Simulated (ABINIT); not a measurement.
The system is BiBrO.

```
Bi Br O
1.0
     3.91600    0.00000    0.00000
     0.00000    3.91600    0.00000
     0.00000    0.00000    8.07700
Bi Br O
2 2 2
Cartesian
  1.9580 0.0000 6.8331
  0.0000 1.9580 1.2439
  1.9580 0.0000 2.8027
  0.0000 1.9580 5.2743
  1.9580 1.9580 0.0000
  0.0000 0.0000 0.0000
```

Base run:

```yaml
Program: ABINIT 10.8.3 (patched build)
Functional: LDA
Potentials_or_basis: JTH PAW LDA v2.0
Cutoff: 626 eV
k_mesh: 4 × 4 × 2
Occupations: fermi-dirac, width 0.05 eV
Spin: no spin polarisation
```

Its results: band gap on the k mesh 2.15 eV, indirect (least direct gap 2.21 eV); largest force 0.193 eV/Å.

Question: The run is repeated on the same cell with these changes: k mesh from 4 × 4 × 2 to 3 × 3 × 2. What comes out?

Answer: Band gap on the k mesh 2.09 eV, indirect (least direct gap 2.19 eV); largest force 0.221 eV/Å.

Caveats: some runs use coarse meshes; spin-orbit coupling is left out, which as a rule narrows the gap of such compounds by several tenths of an eV; an odd mesh through Γ misses points on the zone boundary, where band edges often lie (some runs).

Not every run made on this cell is shown here.

Time and hardware: of two timed runs behind this (LDA single point; inputs of 6 atoms), the shorter needed 52 s of wall time and the longer 85 s, on one thread of Arm Neoverse V1. Launch command: `abinit run.abi > log 2>&1`. The hosts were shared with other jobs, which can slow a run.
